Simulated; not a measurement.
Write the native input for the program that does the following.

| Property | Result |
| --- | --- |
| Task | single point |
| Functional | PBE |
| Potentials or basis | all-electron LAPW, scalar-relativistic |
| Cutoff | 271 eV (chosen from the basis error) |
| Basis error allowed | 0.001 eV/atom |
| k mesh | 8 × 8 × 8 |
| Occupations | fermi-dirac, width 0.05 eV |
| Spin | no spin polarisation |

Crystal: TaRu.

```
Ta Ru
1.0
     3.18700    0.00000    0.00000
     0.00000    3.18700    0.00000
     0.00000    0.00000    3.18700
Ta Ru
1 1
Cartesian
  1.5935 1.5935 1.5935
  0.0000 0.0000 0.0000
```

These files were run (other wordings do the same):

input.yaml

```yaml
crystal:
  lattice:
    - [3.187, 0.0, 0.0]
    - [0.0, 3.187, 0.0]
    - [0.0, 0.0, 3.187]
  atoms:
    - { symbol: Ta, position: [0.5, 0.5, 0.5] }
    - { symbol: Ru, position: [0.0, 0.0, 0.0] }
kpoints:
  mp_grid: { grid: [8, 8, 8] }
scf:
  occupations: { method: fermi_dirac, width: 0.05 }
hamiltonian:
  xc: pbe
  pseudopotentials: { kind: all_electron, lapw: { basis_error: 0.001 } }
output:
  forces: true
  stress: true
  eigenvalues: true
  populations: true
```

Potentials or basis: all-electron LAPW, scalar-relativistic.

The run is started by

```sh
$ dft run input.yaml --threads 1 --pin off --max-ram 3072MiB --backend cpu --events-out ev --progress --plain --runs-dir out
```

It gave:

```yaml
Pressure: -2.6 GPa
Band_gap_on_the_k_mesh: none (metal or under the smearing width)
```

It took 18 s on 1 thread of Arm Neoverse V1, on a shared host, peak memory 0.35 GiB.
